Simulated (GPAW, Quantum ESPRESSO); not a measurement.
Given: the input of a run of Quantum ESPRESSO 7.5 on NbAl3. The cell comes from a database or a generator and needn't be the stable form of this composition.

Contents of pw.in:

```
&CONTROL
  calculation = 'scf'
  prefix = 'pwscf'
  outdir = './tmp'
  pseudo_dir = './pseudo'
  tprnfor = .true.
  tstress = .true.
  disk_io = 'low'
/
&SYSTEM
  ibrav = 0
  celldm(1) = 8
  nat = 4
  ntyp = 2
  ecutwfc = 45
  ecutrho = 360
  nbnd = 18
  occupations = 'smearing'
  smearing = 'fd'
  degauss = 0.00367493
/
&ELECTRONS
  conv_thr = 8d-10
  electron_maxstep = 120
  mixing_beta = 0.5
/
ATOMIC_SPECIES
Nb    92.9064 nb_pbesol_v1.uspp.F.UPF
Al    26.9815 al_pbesol_v1.uspp.F.UPF
CELL_PARAMETERS alat
 -0.4528215886860   0.4528215886860   1.0139444465058
  0.4528215886860  -0.4528215886860   1.0139444465058
  0.4528215886860   0.4528215886860  -1.0139444465058
ATOMIC_POSITIONS crystal
Nb     0.0000000000    0.0000000000    0.0000000000
Al     0.2500000000    0.7500000000    0.5000000000
Al     0.7500000000    0.2500000000    0.5000000000
Al     0.5000000000    0.5000000000    0.0000000000
K_POINTS automatic
10 10 10 0 0 0
```

pp_density.in

```
&INPUTPP
  prefix = 'pwscf'
  outdir = './tmp'
  filplot = 'density.dat'
  plot_num = 0
/
&PLOT
  nfile = 1
  filepp(1) = 'density.dat'
  iflag = 3
  output_format = 6
  fileout = 'density.cube'
/
```

The input pp_potential.in:

```
&INPUTPP
  prefix = 'pwscf'
  outdir = './tmp'
  filplot = 'potential.dat'
  plot_num = 11
/
&PLOT
  nfile = 1
  filepp(1) = 'potential.dat'
  iflag = 3
  output_format = 6
  fileout = 'potential.cube'
/
```

Potentials or basis: GBRV 1.5 PBEsol.

Run with:

```console
$ OMP_NUM_THREADS=1 mpirun -n 2 pw.x -nk 2 -in pw.in > pw.out
$ OMP_NUM_THREADS=1 mpirun -n 1 pp.x -in pp_density.in > pp_density.out
$ OMP_NUM_THREADS=1 mpirun -n 1 pp.x -in pp_potential.in > pp_potential.out
```

What does the same run look like in GPAW 26.7.0 (ASE script)? Potentials or basis there: PAW data sets generated for this functional, cutoff 600 eV.

As run (cutoffs and basis follow the program's own potentials, and thresholds, step limits or extra output files can differ):

run.py

```python
from ase import Atoms
from ase.dft.bandgap import bandgap
from ase.io import write
from ase.units import GPa
from gpaw import GPAW, PW, setup_paths

setup_paths.insert(0, '.')

atoms = Atoms(['Nb', 'Al', 'Al', 'Al'],
              cell=[[-1.9169829227, 1.9169829227, 4.2924503537],
                    [1.9169829227, -1.9169829227, 4.2924503537],
                    [1.9169829227, 1.9169829227, -4.2924503537]],
              scaled_positions=[[0.0, 0.0, 0.0],
                                [0.25, 0.75, 0.5],
                                [0.75, 0.25, 0.5],
                                [0.5, 0.5, 0.0]],
              pbc=True)

calc = GPAW(mode=PW(600),
            xc='PBEsol',
            kpts={'size': (10, 10, 10), 'gamma': True},
            occupations={'name': 'fermi-dirac', 'width': 0.05},
            nbands=24,
            convergence={'density': 1e-05, 'energy': 1e-05},
            maxiter=150,
            txt='gpaw.txt')
atoms.calc = calc
energy = atoms.get_potential_energy()
forces = atoms.get_forces()
stress = atoms.get_stress()
calc.write('gs.gpw')
write('result.traj', atoms)
print(f'Energy: {energy:.6f} eV')
print('Forces (eV/A):')
print(forces.round(4))
print('Stress (GPa):', (stress / GPa).round(3))
print('Fermi level:', round(calc.get_fermi_level(), 4), 'eV')
print(f'Gap: {bandgap(calc)[0]:.4f} eV, direct: {bandgap(calc, direct=True)[0]:.4f} eV')
```

Potentials or basis: PAW data sets generated in the run's folder for this functional, pw.

Launch:

```sh
$ gpaw-setup -f PBEsol Al Nb
$ OMP_NUM_THREADS=1 python run.py
```

Both were run:

|  | Quantum ESPRESSO | GPAW |
| --- | --- | --- |
| Pressure | -1.3 GPa | -0.9 GPa |

Pressure is positive in compression.

Wall times with 4 atoms in the input: PBEsol single point in Quantum ESPRESSO, 55 s on 2 MPI ranks of Intel Xeon Platinum 8375C (Ice Lake). The times give a sense of scale. The hosts were shared, so the times are rough.
